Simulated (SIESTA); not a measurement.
Runs of SIESTA 5.4.2 on SnSb (Stistaite). Symmetry: R-3m, No. 166, trigonal system. The conventional cell has a = 4.307 Å, b = 4.307 Å, c = 10.721 Å, α = 90.00°, β = 90.00°, γ = 120.00°. Around Sb (site symmetry -3m) lie 6 Sn at 3.06 Å. Sn (site symmetry -3m) is surrounded by 6 Sb at 3.06 Å. 

```csv
task,level,potentials or basis,cell,k mesh,optimiser,force tolerance,broadening (eV),window to (eV),optical mesh offset,gap on the mesh (eV),pressure (GPa)
relaxation of cell and atoms,PBE,"PseudoDojo 0.4 standard (PBE files), DZP (energy shift 0.002 Ry)",relaxed to 20 GPa,8 × 8 × 8,CG,0.04 eV/Å,-,-,-,none,19.9
relaxation of cell and atoms,RPBE,"PseudoDojo 0.4 standard (PBE files), DZP (energy shift 0.002 Ry)",relaxed,8 × 8 × 8,Broyden,0.02 eV/Å,-,-,-,none,0.0
optical spectrum,PBE,"PseudoDojo 0.4 standard (PBE files), DZP (energy shift 0.002 Ry)",as given,6 × 6 × 6,-,-,0.1 eV,40 eV,true,none,3.1
band structure,RPBE,"PseudoDojo 0.4 standard (PBE files), DZP (energy shift 0.002 Ry)",as given,8 × 8 × 8,-,-,-,-,-,none,(a)
```

Alike in all rows: no spin polarisation; smearing fermi-dirac 0.05 eV; grid cutoff 500 Ry; energy shift 0.002 Ry.

Task: Fill in the values left out.

Result: (a) 4.6.

Caveats: semicore shells carry a single zeta, which can move pressures by several GPa and volumes by a few percent; the basis of atomic orbitals isn't converged, which shifts pressures, moduli and gaps; the potentials were made for another functional, which shifts forces and pressure (some runs); the basis holds too few empty states to meet the f-sum rule, so the spectrum is short of weight at high energy (some runs); spectra need much finer meshes, so this one isn't converged (some runs); independent-particle spectra lack excitons (some runs).

A k mesh can miss the band edges, and the runs leave out spin-orbit coupling on Sb, Sn.

A gap of «none» marks a metal or a gap under the smearing width.

Time and hardware: 4 timed runs behind this (inputs of 2 atoms) took 42 s to 4.2 min of wall time each, on one thread of Arm Neoverse V1 or Arm Neoverse V2. Among them: RPBE band structure, 42 s; RPBE cell relaxation, 4.1 min; PBE cell relaxation, 4.2 min. Launch command of the longest: `siesta SnSb.fdf > SnSb.out 2>&1`. The times give a sense of scale, and aren't a controlled comparison. The hosts were shared with other jobs, which can slow a run.
